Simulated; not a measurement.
# GaN: the effect of functional

GaN:

```
CELL_PARAMETERS angstrom
3.22185 0.00000 0.00000
-1.61092 2.79020 0.00000
0.00000 0.00000 5.23398
ATOMIC_POSITIONS crystal
Ga 0.66667 0.33333 0.50000
Ga 0.33333 0.66667 0.00000
N 0.66667 0.33333 0.87500
N 0.33333 0.66667 0.37500
```

The cell isn't the ideal one: volume scaled by 1.04.

Alike in all runs:

| Item | Value |
| --- | --- |
| Program | unnamed code |
| Task | single point |
| Potentials or basis | all-electron LAPW, scalar-relativistic |
| Basis error allowed | 0.002 eV/atom |
| k mesh | 10 × 10 × 5 |
| Occupations | fermi-dirac, width 0.05 eV |
| Spin | no spin polarisation |

| functional | cutoff | gap on the mesh (eV) | pressure (GPa) | largest force (eV/Å) |
| --- | --- | --- | --- | --- |
| LDA | 385 eV (chosen from the basis error) | 1.71 | -10.8 | 0.12 |
| PBEsol | 384 eV (chosen from the basis error) | 1.66 | -5.9 | 0.12 |
| r2SCAN | 384 eV (chosen from the basis error) | ? | ? | ? |

Problem. What does the run with functional r2SCAN give?

Solution. gap on the mesh 2.13 eV; pressure -6.1 GPa; largest force 0.13 eV/Å.

Runs at the PBE level aren't shown here.

Wall time of the runs with 4 atoms in the input: LDA single point, 21 s; PBEsol single point, 23 s; r2SCAN single point, 27 s. They ran on 2 threads of Arm Neoverse V2. Each time covers all that its run computed. The hosts were shared, so the times are rough. The program was a development build.
